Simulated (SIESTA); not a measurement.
CuO (Tenorite):

```xyz
4
Lattice="2.3418 -1.7113 0.0000 2.3418 1.7113 0.0000 -0.8500 0.0000 5.0579" Properties=species:S:1:pos:R:3 pbc="T T T"
Cu    0.7459   -0.8557    2.5289
Cu    1.1709    0.8557    0.0000
O     1.7043    0.2793    3.7934
O     2.1293   -0.2793    1.2645
```

Base run:

| Property | Result |
| --- | --- |
| Program | SIESTA 5.4.2 |
| Functional | vdW-DF-cx |
| Potentials or basis | PseudoDojo 0.4 standard (PBE files) |
| Basis | DZP (energy shift 0.003 Ry; two zetas on semicore shells) |
| Grid cutoff | 800 Ry |
| Energy shift | 0.003 Ry |
| k mesh | 10 × 10 × 5 |
| Occupations | fermi-dirac, width 0.05 eV |
| Spin | no spin polarisation |

Its results: band gap on the k mesh none (metal or under the smearing width); pressure 0.9 GPa; largest force 0.138 eV/Å.

Problem. After a change of settings the same cell gave: band gap on the k mesh none (metal or under the smearing width); pressure 13.6 GPa; largest force 0.076 eV/Å. Which change was it?
A. functional from vdW-DF-cx to PBEsol; potentials or basis from PseudoDojo 0.4 standard (PBE files) to PseudoDojo 0.4 standard (PBEsol files)
B. functional from vdW-DF-cx to BLYP
C. functional from vdW-DF-cx to AM05; potentials or basis from PseudoDojo 0.4 standard (PBE files) to PseudoDojo 0.4 standard (PBEsol files)

Solution. B.

Caveats: short orbitals over semicore shells can move pressures by several GPa; the potentials were made for another functional, which shifts forces and pressure; the basis of atomic orbitals isn't converged, which shifts pressures, moduli and gaps; the run has no spin polarisation; semilocal functionals often make such compounds metallic where correlation or magnetic order opens a gap, which also shifts bond lengths.

Runs at the PBE level aren't shown here.

Wall times with 4 atoms in the input: PBEsol band structure, 60 s; AM05 band structure, 2.2 min; BLYP band structure, 2.5 min; vdW-DF-cx band structure, 3.5 min. They ran on one thread of Arm Neoverse V1 or Intel Xeon at 2.5 GHz (Skylake/Cascade Lake). Launch command: `siesta < CuO.fdf > CuO.out 2>&1`. The times give a sense of scale, and aren't a controlled comparison. The hosts were shared, so the times are rough.
